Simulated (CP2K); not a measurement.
**ZrSeS under changes of volume**

One of the cells (25.311 Å³/atom); the others are scaled copies at fixed shape and fractional positions:

```
CELL_PARAMETERS angstrom
3.75002 0.00000 0.00000
-1.87501 3.24762 0.00000
0.00000 0.00000 6.23482
ATOMIC_POSITIONS crystal
Zr 0.00000 0.00000 0.01251
Se 0.66667 0.33333 0.75338
S 0.33333 0.66667 0.23411
```

The cell comes from a database or a generator and needn't be the stable form of this composition.

```yaml
Program: CP2K 2026.2
Functional: PBE
Potentials_or_basis: POTENTIAL_UZH Zr GTH-PBE-q12, Se GTH-PBE-q6, S GTH-PBE-q6; TZVP-MOLOPT-PBE-GTH basis
Density_cutoff: 6123 eV
k_mesh: 8 × 8 × 5
Occupations: fermi-dirac, width 0.05 eV
Spin: no spin polarisation
```

```csv
volume (Å³/atom),energy over the lowest point (meV/atom),pressure (GPa),gap on the mesh (eV),largest force (eV/Å)
23.792,?,?,?,?
24.298,18.16,4.7,0.66,0.738
24.804,6.36,2.8,0.69,0.482
25.311,0.50,1.0,0.71,0.244
25.817,0.00,-0.6,0.73,0.113
26.323,4.35,-2.1,0.75,0.289
26.829,13.09,-3.4,0.77,0.473
```

**Question.** What does the run at 23.792 Å³/atom give?

**Answer.** Energy over the lowest point 36.51 meV/atom; pressure 6.9 GPa; gap on the mesh 0.63 eV; largest force 1.014 eV/Å.

Worked out: A Birch-Murnaghan fit of order 3 (a polynomial in V^(-2/3)) to the other rows has its minimum at 25.61 Å³/atom with B0 = V·E''(V) = 81 GPa and B' = 4.1 at fixed shape and positions, which overstates the stiffness. It gives 36.52 meV/atom at 23.792 Å³/atom, against the run's 36.51, and -dE/dV = 6.9 GPa, against 6.9. A straight line through the other rows of the gap, of slope 1.08 eV per unit of ln V, extrapolates to 0.64 eV, against the run's 0.63.

Energies are extrapolated to zero smearing.

Caveats: an odd mesh through Γ misses points on the zone boundary, where band edges often lie; this functional lacks dispersion, which binds the layers, so the pressure and a relaxed spacing across them are unreliable; the basis of atomic orbitals isn't converged, which shifts pressures, moduli and gaps; forces of over 1 eV/Å show positions far from the minimum, so gaps and moduli don't describe the material at rest (some runs). Spin-orbit coupling on Se, Zr is left out.

Time and hardware: 7 timed runs behind this (PBE single point; inputs of 3 atoms) took 48 s to 1.7 min of wall time each (median 72 s), on one thread of AMD EPYC 7R43 (Zen 3). Launch command: `OMP_NUM_THREADS=1 cp2k.psmp -i zrses_eos.inp -o zrses_eos.out`. The hosts were shared, so the times are rough.
